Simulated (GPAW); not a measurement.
TiSi:

```
Ti Si
1.0
     3.79895    0.00000    0.00000
     0.00000    1.80670    2.13948
     0.00000   -1.80670    2.13948
Ti Si
1 1
Direct
  0.00000 0.04484 0.04484
  0.50000 0.55666 0.55666
```

The cell comes from a database or a generator and needn't be the stable form of this composition.

Base run:

| Quantity | Value |
| --- | --- |
| Program | GPAW 26.7.0 |
| Functional | PBEsol |
| Potentials or basis | PAW data sets generated in the run's folder for this functional |
| Cutoff | 600 eV |
| Basis | pw |
| k mesh | 6 × 8 × 8 |
| Occupations | fermi-dirac, width 0.05 eV |
| Spin | no spin polarisation |

Its results: pressure -4.1 GPa; largest force 0.033 eV/Å.

The run is repeated on the same cell with these changes: functional from PBEsol to LDA; potentials or basis from PAW data sets generated in the run's folder for this functional to the program's PAW data sets (release 1.2.1) made for this functional. What comes out?

Pressure -7.6 GPa; largest force 0.025 eV/Å.

Wall-clock times with 2 atoms in the input: LDA band structure, 28 s; PBEsol band structure, 29 s. They ran on one thread of Arm Neoverse V2. Each time covers all that its run computed. The hosts were shared, so the times are rough.
